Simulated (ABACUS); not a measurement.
## NiPt in ABACUS: the effect of functional

Crystal: NiPt.

```
Pt Ni
1.0
     2.65462    0.00000    0.00000
     0.00000    2.65462    0.00000
     0.00000    0.00000    3.50527
Pt Ni
1 1
Direct
  0.00000 0.00000 0.00000
  0.50000 0.50000 0.50000
```

The cell comes from a database or a generator and needn't be the stable form of this composition.

The cell isn't the ideal one: volume scaled by 0.94.

Alike in all runs:

| Item | Value |
| --- | --- |
| Program | ABACUS 3.10.1 |
| Task | equation of state |
| Potentials or basis | SG15 ONCV 1.2 PBE |
| Cutoff | 1333 eV |
| Density cutoff | 5333 eV |
| Basis | plane waves |
| k mesh | 7 × 7 × 6 |
| Occupations | fermi-dirac, width 0.05 eV |
| Spin | collinear spin, ferromagnetic start |
| Starting moments | [0.0, 1.0] μB |

```csv
functional,pressure (GPa),moment (μB)
LDA,2.6,0.65
PBEsol,11.5,0.88
SCAN,?,?
TPSS,17.6,0.97
```

What does the run with functional SCAN give?

Pressure 14.1 GPa; moment 1.35 μB.

Caveats: the potentials were made for another functional, which shifts forces and pressure.

Wall times with 2 atoms in the input: LDA equation of state, 12 s; PBEsol equation of state, 16 s; TPSS equation of state, 36 s; SCAN equation of state, 66 s. They ran on 4 MPI ranks of Intel Xeon 6975P-C (Granite Rapids). This isn't a like-for-like benchmark. The hosts were shared with other jobs, which can slow a run.
